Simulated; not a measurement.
## How TlI stores the work of compression

Computed with an electronic-structure code, DFT r2SCAN, scalar-relativistic, plane waves, PAW. (500 eV cutoff, 6×6×6 k-mesh, Gaussian smearing of 0.02 eV, no spin polarisation)

Starting point, cell and atoms relaxed:

```xyz
2
Lattice="4.2438 0.0000 0.0000 0.0000 4.2438 0.0000 0.0000 0.0000 4.2438" Properties=species:S:1:pos:R:3 pbc="T T T"
Tl    0.0000    0.0000    0.0000
I     2.1219    2.1219    2.1219
```

Cell and atoms were relaxed at each target pressure within the start's symmetry (Pm-3m), at zero temperature; other phases can be more stable under pressure. H = E + PV with P the target; E is the free energy at the smearing used, whose derivative the pressure is, per atom and counted from zero pressure. The mesh named is that at zero pressure; some other pressures ran on another.

Spin-orbit coupling is left out, which matters for the bands and energies of heavy elements.

| P (GPa) | V (Å³/atom) | E − E0 (meV) | H − H0 (meV) |
| --- | --- | --- | --- |
| 0 | 38.214 | 0.0 | 0.0 |
| 3 | 34.189 | 33.9 | 674.1 |
| 8 | 30.522 | 153.0 | 1677.0 |
| 15 | 27.553 | 359.9 | 2939.5 |
| 30 | 23.850 | 862.2 | 5328.1 |
| 60 | 19.966 | 1895.9 | 9372.9 |

Question: Thermodynamics gives dH/dP = V along a relaxed path. Integrate V over P by the trapezoid rule and compare with the computed enthalpies.

Answer: With 1 eV/Å³ = 160.22 GPa, each step adds the mean volume times ΔP / 160.22:
| P (GPa) | ∫V dP (meV) | H − H0 (meV) | difference (meV) |
| --- | --- | --- | --- |
| 3 | 677.9 | 674.1 | 3.8 |
| 8 | 1687.6 | 1677.0 | 10.6 |
| 15 | 2956.2 | 2939.5 | 16.8 |
| 30 | 5362.5 | 5328.1 | 34.4 |
| 60 | 9464.7 | 9372.9 | 91.8 |

V(P) curves upward, so the trapezoid rule runs high; integrating a smooth curve through the same points (P as a polynomial of degree 4 in ln V) puts that excess at about 72.9 meV at 60 GPa, against the 91.8 meV found. What is left comes from the shape of V(P) between points this far apart, and from the mesh, the smearing and the stress tolerance.

Question: At 60 GPa, how much of the enthalpy change is stored energy and how much is the PV term?

Answer: E rises by 1896 meV/atom and PV is 60 × 19.966 / 160.22 = 7477 meV/atom, so PV makes 80 % of ΔH. So between rival structures at high pressure a small difference in volume can outweigh the difference in energy: 1 % of this volume is worth 74.8 meV/atom at this pressure.

Question: What bulk modulus do the lowest pressures give?

Answer: From the pressures that the runs reached, 0.02 GPa (38.214 Å³) and 2.99 GPa (34.189 Å³), B = −ΔP/Δln V = 2.97 / 0.1113 = 27 GPa, a mean over that range. Where layers or molecules are held by dispersion forces, this functional describes the zero-pressure volume and B poorly.

Question: The gap is 2.069 eV at 0.02 GPa and 1.628 eV at 2.99 GPa. What pressure coefficient and volume deformation potential follow?

Answer: dE_g/dP = -148.6 meV/GPa, and a_V = dE_g/d ln V = −B dE_g/dP = 3.96 eV. A gap that closes or barely moves under pressure is usual where the conduction edge lies away from the zone centre, has d character, or where the bands broaden faster than they shift. The band edges lie at other k points in the two runs, so this is a mean over different edges. Gaps are generalised Kohn–Sham gaps over the whole zone.

Timing: 9 of the runs behind this (inputs of 2 atoms) needed 11 to 58 s of wall time each (median 23 s), on one thread of Arm Neoverse V1 or Intel Xeon Platinum 8488C (Sapphire Rapids). Among them: r2SCAN cell relaxation, 12 s. Launch command: `dft run input.yaml --threads 1 --pin off --max-ram 2560MiB --backend cpu --events-out ev --progress --plain --runs-dir out`. The hosts were shared, and the program was a development build.
